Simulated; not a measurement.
**HBr (Cmc2_1), one atom moved over a plane**

Level of theory: DFT PBE+D3(BJ), scalar-relativistic, plane waves, PAW. The runs took a 420 eV cutoff, a Γ-centred 6×6×4 mesh and Gaussian smearing (0.05 eV). No spin polarisation. Energies are free energies at this smearing, counted from the undisturbed cell; pressure is positive in compression.

The starting cell (as given, not relaxed at this level; it stands at 2.6 GPa, and it needn't be the usual structure):

```xyz
4
Lattice="3.0600 -2.7200 0.0000 3.0600 2.7200 0.0000 0.0000 0.0000 5.6140" Properties=species:S:1:pos:R:3 pbc="T T T"
H     3.0600   -2.3120    4.6091
H     3.0600    2.3120    1.8021
Br    3.0600   -1.3600    0.0000
Br    3.0600    1.3600    2.8070
```

Atom 3 (Br) is moved by p along (0.000, 1.000, 0.000) and q along (0.000, 0.000, 1.000) (Å), all else fixed. Points are written (p, q).

Energy above the undisturbed cell in eV/cell (a dash: not computed):

```csv
p \ q,-0.600,-0.300,0.000,0.300,0.600
-0.600,–,18.07,3.47,0.49,1.08
-0.300,20.13,6.66,1.08,0.08,0.79
0.000,4.18,1.21,0.00,0.19,1.00
0.300,0.38,0.02,0.16,0.73,1.48
0.600,0.42,0.53,0.90,1.45,2.07
```

Pressure in GPa:

```
 p \ q  -0.600  -0.300  0.000  0.300  0.600
-0.600       –    45.9   17.3    5.9    3.8
-0.300    48.9    24.7    9.2    2.3    0.7
 0.000    18.7     9.4    2.6   -0.7   -1.3
 0.300     5.0     1.5   -1.1   -2.4   -2.4
 0.600     0.1    -1.6   -2.6   -2.9   -2.6
```

Gap on the k-mesh in eV:

| p \ q | -0.600 | -0.300 | 0.000 | 0.300 | 0.600 |
| --- | --- | --- | --- | --- | --- |
| -0.600 | – | 5.30 | 5.32 | 4.84 | 3.57 |
| -0.300 | 4.99 | 5.10 | 5.12 | 4.54 | 3.17 |
| 0.000 | 4.83 | 4.90 | 4.77 | 3.89 | 2.56 |
| 0.300 | 4.55 | 4.45 | 3.94 | 2.85 | 1.78 |
| 0.600 | 3.69 | 3.34 | 2.64 | 1.82 | 1.13 |

Time and hardware: 24 of the runs behind this (PBE+D3(BJ) single point; inputs of 4 atoms) took 1.2 to 4 s of wall time each (median 1.4 s), on one thread (processor not recorded). The program was a development build.
